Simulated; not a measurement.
Relaxed structure of H2O on the (111) surface of Al, two molecules per 61.8 Å² (the molecule's atoms stand last):

```yaml
crystal:
  lattice:
    - [8.44864, 0.00000, 0.00000]
    - [-4.22432, 7.31673, 0.00000]
    - [0.00000, 0.00000, 23.20506]
  atoms:
    - { symbol: Al, position: [0.22222, 0.11111, 0.34475] }
    - { symbol: Al, position: [0.22222, 0.44444, 0.34475] }
    - { symbol: Al, position: [0.22222, 0.77778, 0.34475] }
    - { symbol: Al, position: [0.55556, 0.11111, 0.34475] }
    - { symbol: Al, position: [0.55556, 0.44444, 0.34475] }
    - { symbol: Al, position: [0.55556, 0.77778, 0.34475] }
    - { symbol: Al, position: [0.88889, 0.11111, 0.34475] }
    - { symbol: Al, position: [0.88889, 0.44444, 0.34475] }
    - { symbol: Al, position: [0.88889, 0.77778, 0.34475] }
    - { symbol: Al, position: [0.44268, 0.21983, 0.44783] }
    - { symbol: Al, position: [0.44280, 0.55465, 0.44728] }
    - { symbol: Al, position: [0.44252, 0.88987, 0.44735] }
    - { symbol: Al, position: [0.77967, 0.22375, 0.44703] }
    - { symbol: Al, position: [0.77827, 0.55517, 0.44703] }
    - { symbol: Al, position: [0.77858, 0.88931, 0.44646] }
    - { symbol: Al, position: [0.11007, 0.22331, 0.44776] }
    - { symbol: Al, position: [0.11017, 0.55410, 0.44754] }
    - { symbol: Al, position: [0.11357, 0.89014, 0.44758] }
    - { symbol: Al, position: [0.66813, 0.33514, 0.54825] }
    - { symbol: Al, position: [0.66660, 0.66666, 0.54869] }
    - { symbol: Al, position: [0.66950, 0.00038, 0.54620] }
    - { symbol: Al, position: [0.99929, 0.33499, 0.56391] }
    - { symbol: Al, position: [0.00008, 0.66629, 0.54890] }
    - { symbol: Al, position: [0.99986, 0.00044, 0.54857] }
    - { symbol: Al, position: [0.33218, 0.33391, 0.54926] }
    - { symbol: Al, position: [0.33264, 0.66588, 0.54915] }
    - { symbol: Al, position: [0.33376, 0.00005, 0.55063] }
    - { symbol: O, position: [0.65231, 0.10356, 0.68512] }
    - { symbol: H, position: [0.61771, 0.97495, 0.68368] }
    - { symbol: H, position: [0.59048, 0.11685, 0.65075] }
    - { symbol: O, position: [0.99516, 0.32297, 0.65183] }
    - { symbol: H, position: [0.07388, 0.27504, 0.66370] }
    - { symbol: H, position: [0.86784, 0.23606, 0.66722] }
```

The calculation used DFT PBE+D3(BJ), scalar-relativistic, plane waves, PAW. Plane waves to 420 eV, a k mesh through Γ of 3×3×1 on the computed 33-atom cell and Gaussian smearing (0.10 eV); no spin polarisation. The cell repeats along c with a dipole correction in the vacuum.

The slab and the molecular layer are also computed alone at these places.

Question: How does the adsorption energy per molecule split into interaction and deformation?

Answer: E_ads = -0.515 eV: interaction of the rigid parts -0.492 eV, deformation of the slab +0.056 eV, deformation of the molecule with its lateral interactions -0.079 eV.

Question: How much charge moves across the plane at z = 14.09 Å, midway between slab and molecule?

Answer: About 0.06 electrons a cell move down to the slab; half the integral of |Δρ| is 0.65 e.

Question: How does the density difference (whole less rigid parts, positive where electrons gather), summed over the plane, run along c?

Answer: (z (Å), Δρ (e/Å)): (6.09, 0.003), (6.24, 0.003), (6.38, 0.003), (6.67, 0.001), (6.82, -0.002), (6.96, -0.005), (7.11, -0.008), (7.40, -0.015), (7.54, -0.016), (7.69, -0.013), (7.83, -0.007), (7.98, 0.001), (8.27, 0.017), (8.41, 0.021), (8.56, 0.021), (8.70, 0.016), (8.85, 0.009), (9.14, -0.006), (9.28, -0.012), (9.43, -0.015), (9.57, -0.016), (9.86, -0.007), (10.01, 0.000), (10.15, 0.008), (10.30, 0.013), (10.44, 0.015), (10.73, 0.006), (10.88, -0.003), (11.02, -0.013), (11.17, -0.021), (11.46, -0.026), (11.60, -0.022), (11.75, -0.014), (11.89, -0.003), (12.04, 0.011), (12.33, 0.039), (12.47, 0.047), (12.62, 0.049), (12.76, 0.045), (12.91, 0.037), (13.20, 0.022), (13.34, 0.013), (13.49, 0.005), (13.63, 0.007), (13.92, 0.055), (14.07, 0.090), (14.21, 0.117), (14.36, 0.125), (14.50, 0.097), (14.79, -0.060), (14.94, -0.073), (15.08, -0.001), (15.23, 0.022), (15.52, -0.086), (15.66, -0.100), (15.81, -0.118), (15.95, -0.121), (16.10, -0.092), (16.39, -0.031), (16.53, -0.016), (16.68, -0.007), (16.82, -0.003), (16.97, 0.000), (17.26, 0.001), (17.40, 0.001), (17.55, 0.001), (17.69, 0.001), (17.98, 0.001), (18.13, 0.001), (18.27, 0.001)

Wall time of the runs, where recorded: PBE+D3(BJ) cell relaxation, 2.6 s on 2 threads; PBE+D3(BJ) single point (3 runs, 6 to 33 atoms), 7.3 to 44 s each on 2 threads; PBE+D3(BJ) relaxation (5 runs, 3 to 33 atoms), 14 s to 27 min each on 1 to 4 threads. They ran on Intel Xeon 6975P-C (Granite Rapids) or Intel Xeon Platinum 8488C (Sapphire Rapids), where recorded. Launch command of the longest: `dft run input.yaml --threads 2 --pin off --max-ram 5120MiB --backend cpu --events-out ev --progress --plain --runs-dir out`. This isn't a like-for-like benchmark. Some hosts were shared, so the times are rough. The program was a development build.
